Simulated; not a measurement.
**K2S (Fm-3m): convergence test of the plane-wave cutoff**

How high a cutoff does K2S (Fm-3m) need? Wanted for K2S (Fm-3m): a convergence test of the plane-wave cutoff.

All numbers are computed with an electronic-structure code, driven from Python. Level of theory: DFT r2SCAN, plane waves, PAW.

### Step 1. The structure

The structure is cubic, space group Fm-3m (No. 225). Conventional cell: a = 7.391 Å, b = 7.391 Å, c = 7.391 Å, α = 90.00°, β = 90.00°, γ = 90.00°. K (site symmetry -43m) is surrounded by 4 S at 3.20 Å. Around S (site symmetry m-3m) lie 8 K at 3.20 Å.

No structure file is read: the coordinates are typed or built in the script.

### Step 2. The script

Input file ecut_k2s.py:

```python
# -*- coding: utf-8 -*-
import dft as az
import matplotlib.pyplot as plt


def main():
    xtal = (
        az.Lattice.fcc(7.391)
        .space_group(225)
        .atom("K", (0.25, 0.75, 0.75))
        .atom("S", (0.0, 0.0, 0.0))
        .primitive()
    )

    calculation = (
        xtal.calculation()
        .functional("r2SCAN")
        .kpoints(4)
        .scf(algorithm="density_mixing")
        .occupations("fixed")
        .stress()
    )

    rows = []
    for value in [300, 400, 500, 600]:
        r = calculation.basis(value).run(threads=1, backend="cpu").report
        rows.append((value, r["free_energy_ev"] / len(r["lattice"]["sites"]), r["n_iterations"], sum(r["stress_gpa"][i][i] for i in range(3)) / 3, r["n_pw"]))

    print(" cutoff (eV)   F/atom (eV)    iterations       P (GPa)   plane waves")
    for row in rows:
        print(f"{str(row[0]):>12s}  {row[1]:12.5f}  {row[2]:12d}  {row[3]:12.3f}  {row[4]:12d}")

    for row in rows[:-1]:
        shift = 1000 * (row[1] - rows[-1][1])
        print(f"{row[0]}: {shift:+.2f} meV/atom" + ("  (within 5 meV)" if abs(shift) < 5 else ""))
    plt.figure(figsize=(4.5, 3))
    plt.plot([str(row[0]) for row in rows], [1000 * (row[1] - rows[-1][1]) for row in rows], "o-")
    plt.xlabel("cutoff (eV)")
    plt.ylabel("F - F(last) (meV/atom)")
    plt.tight_layout()
    plt.savefig("ecut.png", dpi=100)


if __name__ == "__main__":
    main()
```

### Step 3. The calls as engine input

The engine receives this input (first run):

```yaml
crystal:
  lattice:
    bravais: fcc
    a: 7.391
  space_group: 225
  atoms:
    - { symbol: K, position: [0.25, 0.75, 0.75] }
    - { symbol: S, position: [0.0, 0.0, 0.0] }
  reduce_to_primitive: true
basis:
  ecutwfc: 300.0
kpoints:
  mp_grid:
    grid: [4, 4, 4]
hamiltonian:
  xc: r2scan
scf:
  algorithm: density_mixing
  occupations:
    method: fixed
output:
  stress: true
```

### Step 4. Launch

The run is started by

```console
$ python ecut_k2s.py
```

Log:

```text
DeckWarning: basis.ecutwfc = 300 eV is below the records' recommended 500 eV, and the density's cutoff is lower with it unless basis.ecutrho_ratio is high enough to keep the records' density cutoff: compare with a run at a higher cutoff
DeckWarning: basis.ecutwfc = 400 eV is below the records' recommended 500 eV, and the density's cutoff is lower with it unless basis.ecutrho_ratio is high enough to keep the records' density cutoff: compare with a run at a higher cutoff
 cutoff (eV)   F/atom (eV)    iterations       P (GPa)   plane waves
         300   -1331.50819             6         0.134          1243
         400   -1331.52043             6         0.129          1837
         500   -1331.52149             6         0.127          2637
         600   -1331.52198             6         0.127          3383
300: +13.79 meV/atom
400: +1.55 meV/atom  (within 5 meV)
500: +0.49 meV/atom  (within 5 meV)
```

(Warnings from the package without file and line.)

Wall time 13 s (1 thread of Arm Neoverse V1, shared host); peak memory 0.81 GiB.

### Step 5. Inputs of later runs

The engine's inputs for the other runs:

Run 2, against run 1:

```diff
@@ -11 +11 @@
-  ecutwfc: 300.0
+  ecutwfc: 400.0
```

Run 3, against run 1:

```diff
@@ -11 +11 @@
-  ecutwfc: 300.0
+  ecutwfc: 500.0
```

Run 4, against run 1:

```diff
@@ -11 +11 @@
-  ecutwfc: 300.0
+  ecutwfc: 600.0
```

Lines on the test bed's own set-up are left out of the output.

A comment line of the script is reworded here; the code is as run.

### Step 6. The engine's runs

From the records of these 4 runs:

```
run  cutoff (eV)  energy from run 4 (meV/atom)  pressure (GPa)  gap on the mesh (eV)  SCF cycles  CPU time (s)
  1          300                         13.79            0.13                  2.77           6           1.6
  2          400                          1.55            0.13                  2.77           6           2.3
  3          500                          0.49            0.13                  2.77           6             3
  4          600                          0.00            0.13                  2.77           6             4
```

### Step 7. What came out

| quantity | value |
| --- | --- |
| runs compared | 4 |
| last run but one, from the last | +0.49 meV/atom |
| within 5 meV/atom of the last run from | 400 |

**Reading.** From 400 eV on it stays within 5 meV an atom of the value at 600 eV; the first row (300 eV) is off by 13.8 meV and the last but one by 0.49 meV. The energy falls steadily, as expected when plane waves are added. The pressure moves from 0.13 to 0.13 GPa (the program's stress holds a Pulay correction, so it settles early). Caveats:
- Pressure is positive in compression.
- Shifts are counted from the last row, which is itself no proven limit.
